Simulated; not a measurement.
# VO2 (C2/m): a series of runs

Runs on VO2. Level: PBEsol. Tasks: band structure.

Everything below comes from runs of the program. Logs are shortened: lines on timing, memory, paths and dates and some standing lists are left out, and cuts for length are marked.

## 1. The structure

The structure is monoclinic, space group C2/m (No. 12). Conventional cell: a = 5.024 Å, b = 3.067 Å, c = 5.048 Å, α = 90.00°, β = 107.92°, γ = 90.00°. V (site symmetry 2/m) is surrounded by 6 O at 1.89 to 2.02 Å. O (site symmetry m) has 3 V at 1.89 to 2.02 Å as nearest neighbours.

The cell comes from a database or a generator and needn't be the stable form of this composition.

## 2. Band structure, PBEsol, collinear spin, ferromagnetic start

Input file input.yaml:

```yaml
crystal:
  lattice:
    - [2.512075, -1.533597, 0.0]
    - [2.512075, 1.533597, 0.0]
    - [-1.552908, 0.0, 4.803229]
  atoms:
    - { symbol: V, position: [0.0, 0.0, 0.0], spin: 2.0 }
    - { symbol: O, position: [0.261671, 0.261671, 0.79892] }
    - { symbol: O, position: [0.738329, 0.738329, 0.20108] }
kpoints:
  mp_grid: { grid: [10, 10, 6] }
  band_path:
    path:
      - [0.0, 0.0, 0.0]
      - [-0.5, -0.5, 0.0]
      - [-0.532280732, -0.532280732, 0.2108665175]
      - [-0.5, -0.5, 0.5]
      - [-0.6785955954, -0.3214044046, 0.5]
    npoints: 8
scf:
  occupations: { method: fermi_dirac, width: 0.05 }
hamiltonian:
  xc: pbesol
  pseudopotentials: { kind: all_electron, datasets: crystal }
magnetization:
  spin_polarized: true
output:
  forces: true
  stress: true
  eigenvalues: true
  elf: true
  volumetric_format: npy
```

Potentials or basis: all-electron PAW datasets made for the crystal.

Started as:

```sh
dft run input.yaml --threads 4 --pin off --max-ram 12288MiB --backend cpu --events-out ev --progress --plain --runs-dir out
```

The program printed:

```text
Warning: RAYON_NUM_THREADS=4 ignored (pool sized by the plan → 4); use --threads N
hamiltonian.pseudopotentials.datasets: crystal makes datasets for this crystal and solves the spheres of its atoms anew in each pass: cutoff 500.0 eV, the density's 2000.0 eV; for an error of 0.50 meV an atom under PBE, 1.5 meV for the cell; an energy difference from a run of another recipe may be off by several times the error for the cell, under r2SCAN by more, where some 0.1 meV an atom stays at smaller errors; O in spheres of 0.857 Å, 6 of its electrons in bands; V in spheres of 1.027 Å, 13 of its electrons in bands
band count auto-derived: 19 (N_el = 25.0; filled up to band 13; 18 by the electrons, moments and atoms)
Engine: dft, x86_64-unknown-linux-gnu
Pseudopotentials: kind: all_electron
Pseudopotential: V, paw, valence charge 13, recommended cutoff 500 eV (normal), crystal/all_electron/pbesol/scalar/gaussian/V, Koelling and Harmon's equation, gaussian nucleus
Pseudopotential: O, paw, valence charge 6, recommended cutoff 500 eV (normal), crystal/all_electron/pbesol/scalar/gaussian/O, Koelling and Harmon's equation, gaussian nucleus
Functional definition: PBEsol
  exchange = pbesol_x
  correlation = pbesol_c
a search for the magnetic state begins, with frozen cores and fixed partial waves. It gives no result and prints no iterations
the search for the magnetic state of this step took 10 SCF iterations with frozen cores. It stayed in its first state, in which the spheres begin
Crystal: 3 atoms, lattice volume = 37.009 Å³
Basis set: ecut = 500 eV, 953 PW (Γ), exchange–correlation on 48×48×80 points (8 copies of the dense FFT grid, shifted against one another)
Bands: 19, of which v1, the nominal top of the filled ones, is band 13 counted from 1 (12 counted from 0)
Symmetry: 4 space group operations
Space group: C2/m (ITA 12), of the structure as read, at distance tolerance 3.3e-5 Å
Magnetic group: BNS 12.58 (UNI 65), of the structure as read, at distance tolerance 3.3e-5 Å
k-points: 172 of 600
Non-local potential: V, projectors of the file, l = 0: 2, l = 1: 2, l = 2: 2
Non-local potential: O, projectors of the file, l = 0: 1, l = 1: 2
PAW form: soft (Blöchl's): semilocal exchange-correlation on the pseudo side does not see the compensation charge
PAW one-centre angular grid: V, 590 points (default); XC on its mesh's 1849 points in the sphere
PAW one-centre angular grid: O, 110 points (default); XC on its mesh's 1893 points in the sphere
Initial density: read from a saved state, or passed on in memory by an earlier SCF of this step, an earlier step, the calling program or the single point that the run made first
Starting moments: Σ|m| = 2 μB on 1 of 3 sites; this step starts from the density that it was given
Initial wavefunctions: pseudopotential atomic-orbital guess
Functional: x = pbesol(κ = 0.804, μ = 0.12345679012345678), c = pbesol(β = 0.046)
iter 1 solved again at ethr=4.66e-5 eV; its pass at ethr=1.00e-1 eV (dr2=1.16e-2 eV) is discarded
SCF iter   1: F=—  HF=-29890.027893 eV  |F-HF|=—  |Δ(HF+E_count)|=         —  Δρ=3.45e-3 (↑3.45e-3 ↓3.34e-3)  dr2=4.68e-3  dr2_m=4.65e-5  M=1.000 μB ∫|m|=1.178 μB  β_m=0.30  ethr=4.66e-5  ⟨swp⟩=5.7  Hψ=43336  notcnv=0
preconditioner: auto → none  [metal: Δε(μ)=0.007 eV  Ē_g=11.977 eV  σ=0.050 eV  W_gap=0.03  n_scr=8 (ndim 8)  ℏωp=25.2 eV  f_vac=0.186  D(μ)=2.28/eV (n_scr^D=28)]
SCF iter   2: F=—  HF=-29890.034880 eV  |F-HF|=—  |Δ(HF+E_count)|=   6.99e-3  Δρ=2.59e-3 (↑2.59e-3 ↓2.47e-3)  dr2=2.07e-3  dr2_m=5.58e-5  M=1.000 μB ∫|m|=1.183 μB  β_m=0.63  ethr=1.87e-5  ⟨swp⟩=2.8  Hψ=11690  notcnv=0
SCF iter   3: F=—  HF=-29890.109994 eV  |F-HF|=—  |Δ(HF+E_count)|=   7.51e-2  Δρ=1.98e-2 (↑1.98e-2 ↓1.53e-2)  dr2=4.69e-1  dr2_m=2.62e-3  M=1.000 μB ∫|m|=1.146 μB  β_m=0.40  ethr=8.30e-6  ⟨swp⟩=4.0  Hψ=21621  notcnv=0  defer=1  recentre
iter 4 solved again at ethr=6.55e-7 eV; its pass at ethr=8.30e-6 eV (dr2=1.64e-4 eV) is discarded
SCF iter   4: F=—  HF=-29890.044697 eV  |F-HF|=—  |Δ(HF+E_count)|=   6.53e-2  Δρ=4.84e-4 (↑4.84e-4 ↓3.73e-4)  dr2=1.79e-4  dr2_m=1.63e-5  M=1.000 μB ∫|m|=1.180 μB  β_m=0.40  ethr=6.55e-7  ⟨swp⟩=2.0  Hψ=35852  notcnv=0
SCF iter   5: F=—  HF=-29890.044657 eV  |F-HF|=—  |Δ(HF+E_count)|=   4.07e-5  Δρ=3.25e-4 (↑3.25e-4 ↓2.34e-4)  dr2=7.79e-5  dr2_m=8.13e-6  M=1.000 μB ∫|m|=1.179 μB  β_m=0.62  ethr=6.55e-7  ⟨swp⟩=2.0  Hψ=10998  notcnv=0
SCF iter   6: F=—  HF=-29890.044652 eV  |F-HF|=—  |Δ(HF+E_count)|=   5.03e-6  Δρ=1.00e-4 (↑1.00e-4 ↓5.74e-5)  dr2=1.83e-6  dr2_m=1.14e-6  M=1.000 μB ∫|m|=1.179 μB  β_m=0.66  ethr=3.12e-7  ⟨swp⟩=2.0  Hψ=10995  notcnv=0
SCF iter   7: F=—  HF=-29890.044652 eV  |F-HF|=—  |Δ(HF+E_count)|=   1.96e-7  Δρ=4.55e-5 (↑4.55e-5 ↓1.54e-5)  dr2=2.65e-7  dr2_m=2.48e-7  M=1.000 μB ∫|m|=1.179 μB  β_m=0.80  ethr=7.34e-9  ⟨swp⟩=3.0  Hψ=15381  notcnv=0
SCF iter   8: F=—  HF=-29890.044652 eV  |F-HF|=—  |Δ(HF+E_count)|=   2.25e-7  Δρ=1.58e-5 (↑1.58e-5 ↓1.04e-5)  dr2=2.69e-7  dr2_m=1.41e-8  M=1.000 μB ∫|m|=1.179 μB  β_m=0.75  ethr=1.06e-9  ⟨swp⟩=3.0  Hψ=15420  notcnv=0
SCF iter   9: F=—  HF=-29890.044652 eV  |F-HF|=—  |Δ(HF+E_count)|=   5.90e-8  Δρ=9.09e-6 (↑9.09e-6 ↓2.48e-6)  dr2=2.14e-8  dr2_m=7.22e-9  M=1.000 μB ∫|m|=1.179 μB  β_m=0.72  ethr=1.06e-9  ⟨swp⟩=3.0  Hψ=13230  notcnv=0
SCF iter  10: F=-29890.044652 eV  HF=-29890.044652 eV  |F-HF|=3.27e-9  |Δ(HF+E_count)|=   1.12e-9  Δρ=1.81e-6 (↑1.81e-6 ↓1.51e-6)  dr2=3.91e-9  dr2_m=2.08e-10  M=1.000 μB ∫|m|=1.179 μB  ethr=8.56e-11  ⟨swp⟩=2.0  Hψ=10998  notcnv=0
SCF 1 converged in 10 iterations: F = -29890.044654 eV  dr2 = 3.91e-9
  Residual-converged pass: ⟨swp⟩=2.8  Hψ=10482  notcnv=0  max |occ|·‖R‖ = 6.4e-6 eV (tolerance 6.5e-6 eV)  dr2=3.86e-9  dr2_m=2.10e-10  dr2_onsite=1.63e-9  max |Δocc| = 4.9e-11
NSCF: frozen V_eff on 33 k-points
SCF converged after 10 iterations
Magnetization: 1.0000 μB (13.0000 up, 12.0000 down)
Absolute magnetization: 1.1786 μB (∫|ρ↑−ρ↓|)
Spin contamination: 0.0218 ħ² per cell (⟨S²⟩ above its minimum at these occupations)
Per-site moments (μB) at R_I (Å): [(0.8147555486833377, 0.7804588555578905), (-0.04100726317484274, 0.7804588555578905), (-0.041007263174842726, 0.7804588555578905)]
Free energy (F): -29890.044654 eV
Harris-Foulkes:  -29890.044655 eV  (|F-HF|=3.27e-9)
Internal energy: -29890.026826 eV  (E = F + TS)
E sigma→0 (E₀):  -29890.035740 eV
Entropy (-TS):   -0.017829 eV (-5.943 meV/atom)
Past the cutoff: the bands carry plane waves up to 1.75 times it, of which those up to 1.5 times it add -0.000152 eV an atom, each by itself; the spheres take 0.000152 eV an atom off the energy for waves past 1.75 times it
By the cutoff:   a pressure is off by up to 0.006 GPa (1.2 times the spheres' own share and the shells' term, over an atom's volume, and 0.004 GPa: a bound that held against runs at twice the plane waves)
Past the cutoffs: a stress includes 0.0021 GPa for waves and charges beyond them, in addition to the slope of what the spheres take
In the spheres:  the bands' charges fall short by 1.8e-7 e at most (sound up to 1e-3)
Fermi energy:    7.584532 eV
--- Per-component energies (eV) ---
  E_band       = -301.719471
  E_kinetic    = 656.664716
  E_local      = -2440.415468  (includes V_loc(G=0)·N_el)
  E_nonlocal   = -10.310820
  E_hartree    = 1087.404298
  E_xc         = -244.616891
  E_vxc        = -319.682515  (∫ρ·V_xc dr)
  E_paw        = -29882.352702  (= ΣΔE_a)
  E_vpaw       = -2906.975641  (= ΣTr[D̂ρ^β])
  E_ewald      = -1600.593819
  E_smearing   = -0.017829  (= −TS)
  E_closure    = 2544.193861  (closes the sum)
  Σ components = -29890.044654   (vs F -29890.044654, Δ=0.00e0)
  The terms above E_closure are by the made datasets' own strengths, without shells solved beside the bands.
--- Forces (eV/Å), atoms counted from 1 ---
  atom   1  V      0.00000000     0.00000000     0.00000000
  atom   2  O      0.24401921     0.00000000     0.76379252
  atom   3  O     -0.24401921     0.00000000    -0.76379252
  max |Σ_I F_I| component: 2.78e-17 eV/Å
--- Stress (GPa, compression-positive) ---
      -14.038619       0.000000      -1.984256
        0.000000     -18.798899       0.000000
       -1.984256       0.000000      -6.374556
  P = ⅓ Tr σ = -13.0707 GPa (-130.707 kbar)
--- Band table (eV; the first three rows and the last of 344) ---
  k-point 0 ↑: bands = ["-58.2517", "-32.1635", "-32.0402", "-32.0220", "-11.9644", "-10.0209", "1.4061", "1.7259", "1.7768", "5.3709", "5.4732", "5.5584", "6.9118", "6.9815", "8.6831", "11.0376", "11.4377"]
  k-point 1 ↑: bands = ["-58.2517", "-32.1636", "-32.0403", "-32.0220", "-11.9437", "-10.0533", "1.5429", "1.7297", "1.7805", "5.3092", "5.3606", "5.4664", "6.9139", "6.9833", "8.6907", "11.0415", "11.4499"]
  k-point 2 ↑: bands = ["-58.2517", "-32.1637", "-32.0404", "-32.0220", "-11.9001", "-10.1198", "1.7373", "1.7877", "1.8662", "4.7908", "5.3401", "5.4480", "6.9170", "6.9866", "8.6945", "11.0494", "11.4686"]
  k-point 171 ↓: bands = ["-57.1329", "-31.6917", "-31.0021", "-30.7469", "-10.8375", "-10.3460", "1.1494", "2.8693", "3.1159", "3.6010", "3.9807", "4.6760", "8.5074", "8.7432", "9.0356", "11.4049", "11.4083"]
```

It took 25 s on 4 threads of Intel Xeon Platinum 8375C at 2.90GHz (Ice Lake), shared host; peak memory 1.4 GiB.

What came out:

```yaml
Free_energy: -29890.0447 eV
Pressure: -13.1 GPa
Largest_force: 0.802 eV/Å
Band_gap_along_the_path: none (metal or under the smearing width)
Net_moment: 1.00 μB per cell
Absolute_moment: 1.18 μB per cell
Site_moments: V +0.81; O -0.04 μB
```

Forces in eV/Å, atoms in the order of the input:
```
V    0.000  0.000  0.000
O    0.244  0.000  0.764
O   -0.244  0.000 -0.764
```

Stress tensor (GPa, compression positive):
```
-14.04   0.00  -1.98
  0.00 -18.80   0.00
 -1.98   0.00  -6.37
```

Levels at the corners of the path, in eV from the Fermi level:
Spin up:
```csv
point,band 10,band 11,band 12,band 13,band 14,band 15,band 16,band 17
Γ,-2.21,-2.11,-2.03,-0.67,-0.60,1.10,3.45,3.85
Y,-3.76,-3.67,-2.65,-0.60,0.23,0.56,3.37,3.39
F,-3.76,-3.66,-2.70,-0.54,0.24,0.56,3.30,3.35
L,-4.18,-3.58,-2.88,-0.43,0.22,0.58,3.24,3.32
I,-3.73,-3.71,-2.90,-0.47,0.58,0.68,2.71,3.35
```
Spin down:
| point | band 10 | band 11 | band 12 | band 13 | band 14 | band 15 |
| --- | --- | --- | --- | --- | --- | --- |
| Γ | -2.28 | -2.17 | -2.08 | 0.35 | 0.56 | 2.24 |
| Y | -3.69 | -3.57 | -2.68 | 0.76 | 1.16 | 1.45 |
| F | -3.67 | -3.59 | -2.73 | 0.82 | 1.17 | 1.44 |
| L | -3.98 | -3.60 | -2.91 | 0.92 | 1.16 | 1.45 |
| I | -3.67 | -3.60 | -2.89 | 0.88 | 1.47 | 1.62 |

Caveat: semilocal functionals often make such compounds metallic where correlation or magnetic order opens a gap, which also shifts bond lengths.

## 3. Band structure, PBEsol, collinear spin, ferromagnetic start

Edit input.yaml of step 2 so:

```diff
@@ -23,3 +23,6 @@
   xc: pbesol
-  pseudopotentials: { kind: all_electron, datasets: crystal }
+  pseudopotentials:
+    kind: all_electron
+    lapw: { basis_error: 0.002 }
+    dirac_shells: { V: ["2p"] }
 magnetization:
@@ -30,3 +33 @@
   eigenvalues: true
-  elf: true
-  volumetric_format: npy
```

Potentials or basis: all-electron LAPW, inner shells corrected to Dirac's equation.

Started as:

```sh
dft run input.yaml --threads 4 --pin off --max-ram 12288MiB --backend cpu --events-out ev --progress --plain --runs-dir out
```

It took 36 s on 4 threads of Intel Xeon Platinum 8375C at 2.90GHz (Ice Lake), shared host; peak memory 1.1 GiB.

Results (log left out):

```
Free energy             : -29890.3212 eV
Pressure                : -13.1 GPa
Largest force           : 0.802 eV/Å
Band gap along the path : none (metal or under the smearing width)
Net moment              : 1.00 μB per cell
Absolute moment         : 1.18 μB per cell
Site moments            : V +0.93; O -0.04 μB
```

Forces on the atoms (eV/Å):
```
V    0.000  0.000  0.000
O    0.244  0.000  0.764
O   -0.244  0.000 -0.764
```

Stress tensor (GPa, compression positive):
```
-14.04   0.00  -1.98
  0.00 -18.80   0.00
 -1.98   0.00  -6.38
```

Levels at the corners of the path, in eV from the Fermi level:
Spin up:
```csv
point,band 16,band 17,band 18,band 19,band 20,band 21,band 22,band 23
Γ,-2.21,-2.11,-2.03,-0.67,-0.60,1.10,3.45,3.85
Y,-3.76,-3.67,-2.65,-0.60,0.23,0.56,3.37,3.39
F,-3.76,-3.66,-2.70,-0.54,0.24,0.56,3.30,3.35
L,-4.18,-3.58,-2.88,-0.43,0.22,0.58,3.24,3.32
I,-3.73,-3.71,-2.90,-0.47,0.58,0.68,2.71,3.35
```
Spin down:
| point | band 15 | band 16 | band 17 | band 18 | band 19 | band 20 | band 21 | band 22 |
| --- | --- | --- | --- | --- | --- | --- | --- | --- |
| Γ | -5.59 | -2.28 | -2.17 | -2.08 | 0.35 | 0.56 | 2.24 | 3.85 |
| Y | -4.65 | -3.69 | -3.57 | -2.68 | 0.76 | 1.16 | 1.45 | 3.87 |
| F | -4.67 | -3.67 | -3.59 | -2.73 | 0.82 | 1.17 | 1.44 | 3.85 |
| L | -4.47 | -3.98 | -3.60 | -2.91 | 0.92 | 1.16 | 1.45 | 3.82 |
| I | -5.01 | -3.67 | -3.60 | -2.89 | 0.88 | 1.47 | 1.62 | 3.24 |

Caveat: semilocal functionals often make such compounds metallic where correlation or magnetic order opens a gap, which also shifts bond lengths.
